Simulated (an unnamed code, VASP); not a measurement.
**Two plane-wave programs on N**

Contents of INCAR:

```
ALGO     = Normal         # electronic algorithm
EDIFF    = 1E-6           # SCF threshold, eV
ENCUT    = 520            # plane-wave cutoff, eV
GGA      = PS             # functional
ISIF     = 2              # what is computed and relaxed
ISMEAR   = 0              # smearing method
LASPH    = T              # aspherical terms in the spheres
LCHARG   = T              # write CHGCAR
LELF     = T              # ELF
LREAL    = F              # projectors in reciprocal space
LVHAR    = T            
LWAVE    = F              # write WAVECAR
NBANDS   = 18             # bands
NELM     = 80             # most SCF steps
PREC     = Accurate       # precision mode
SIGMA    = 0.05           # smearing width, eV
```

Contents of KPOINTS:

```
k-points
0
Gamma
  6 6 4
```

The input POSCAR:

```
N
1.0
    4.1672328106      0.0000000000      0.0000000000
   -2.0836164053      3.6089294775      0.0000000000
    0.0000000000      0.0000000000      7.0060035100
N
4
Direct
    0.2709879754      0.5419759508      0.2968147264
    0.3333333333      0.6666666667      0.1710699600
    0.6666666667      0.3333333333      0.8289300400
    0.6666666667      0.3333333333      0.6710699600
```

Input for the unnamed code:

```yaml
crystal:
  lattice:
    - [4.1672328106, 0.0, 0.0]
    - [-2.0836164053, 3.6089294775, 0.0]
    - [0.0, 0.0, 7.00600351]
  atoms:
    - { symbol: "N", position: [0.2709879754, 0.5419759508, 0.2968147264] }
    - { symbol: "N", position: [0.3333333333, 0.6666666667, 0.17106996] }
    - { symbol: "N", position: [0.6666666667, 0.3333333333, 0.82893004] }
    - { symbol: "N", position: [0.6666666667, 0.3333333333, 0.67106996] }
basis:
  ecutwfc: 420
kpoints:
  mp_grid: { grid: [6, 6, 4] }
hamiltonian:
  xc: pbesol
scf:
  occupations: { method: gaussian, width: 0.05 }
output:
  forces: true
  stress: true
  eigenvalues: true
```

Alike in both runs: task single point; functional PBEsol; k mesh 6 × 6 × 4; occupations gaussian, width 0.05 eV; no spin polarisation.

|  | VASP | unnamed code |
| --- | --- | --- |
| version | VASP 6.6.1 | unnamed code |
| potentials or method | VASP PAW PBE potentials, release 64 (N) | scalar-relativistic, plane waves, PAW |
| plane-wave cutoff (eV) | 520 | 420 |
| valence electrons in the cell | 20 | 20 |

|  | VASP | unnamed code | unnamed code less VASP |
| --- | --- | --- | --- |
| gap on the k mesh at the Fermi level (eV) | 7.44 | 7.50 | +0.062 |
| least direct gap on the mesh (eV) | 7.54 | 7.60 | +0.063 |
| pressure (GPa) | 15.2 | 11.7 | -3.56 |
| largest component of the traceless stress (GPa) | 21.55 | 15.60 | -5.953 |
| rms of the force components (eV/Å) | 12.204 | 9.739 | -2.4645 |

Atom by atom the forces differ by 2.564 eV/Å (rms over components).

Caveats: the standard files for N, O and F lose accuracy on very short bonds; so large a pressure means that the cell lies far from this level's equilibrium, or that cutoff or potentials fall short (VASP); the potentials were made for another functional, which shifts forces and pressure (VASP). A k mesh can miss the band edges.

Time and hardware:

|  | unnamed code | VASP |
| --- | --- | --- |
| wall time | 2.8 s | not given |
| run on | 1 thread | 1 core |
| processor | not recorded | Intel Xeon Platinum 8488C (Sapphire Rapids) |
| launch command | `dft run input.yaml --threads 1 --pin off --max-ram 1228MiB --backend cpu --events-out ev --progress --plain --runs-dir out` | `mpirun -np 1 vasp_std > vasp.out` |

Each run was timed once on a shared host, so it is rough. A run may also have computed things that aren't shown. The unnamed code was a development build.
